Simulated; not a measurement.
LaSe:

```
La Se
1.0
     0.00000    3.03000    3.03000
     3.03000    0.00000    3.03000
     3.03000    3.03000    0.00000
La Se
1 1
Direct
  0.00000 0.00000 0.00000
  0.50000 0.50000 0.50000
```

| Property | Result |
| --- | --- |
| Program | unnamed code |
| Task | single point |
| Functional | PBE |
| Potentials or basis | all-electron LAPW, scalar-relativistic |
| Cutoff | 173 eV (chosen from the basis error) |
| Basis error allowed | 0.001 eV/atom |
| k mesh | 8 × 8 × 8 |
| Occupations | fermi-dirac, width 0.05 eV |
| Spin | no spin polarisation |

On this cell: pressure 1.7 GPa; largest force zero by symmetry; band gap on the k mesh none (metal or under the smearing width).

The same run follows on a disturbed copy (atoms moved at random, drawn with an rms of 0.05 Å):

```xyz
2
Lattice="0.0000 3.0300 3.0300 3.0300 0.0000 3.0300 3.0300 3.0300 0.0000" Properties=species:S:1:pos:R:3 pbc="T T T"
La   -0.0287   -0.0106    0.0302
Se    3.0391    3.0469    3.0044
```

Task: What does the disturbed cell give?

Result: The energy (extrapolated to zero smearing) moves by +8.3 meV/atom; pressure 1.9 GPa; largest force 0.454 eV/Å; band gap on the k mesh none (metal or under the smearing width).

Forces in eV/Å, atoms in the order of the input:
```
La   0.235  0.171 -0.349
Se  -0.235 -0.171  0.349
```

Stress tensor (GPa, compression positive):
```
 1.83 -0.03  0.05
-0.03  1.78  0.04
 0.05  0.04  1.96
```

Timing: of two timed runs behind this (PBE single point; inputs of 2 atoms), the shorter needed 2.2 s of wall time and the longer 26 s, on 2 threads of AMD EPYC 9R45 (Zen 5). Launch command: `dft run input.yaml --threads 2 --pin off --max-ram 5120MiB --backend cpu --events-out ev --progress --plain --runs-dir out`. The hosts were shared, so the times are rough. The program was a development build.
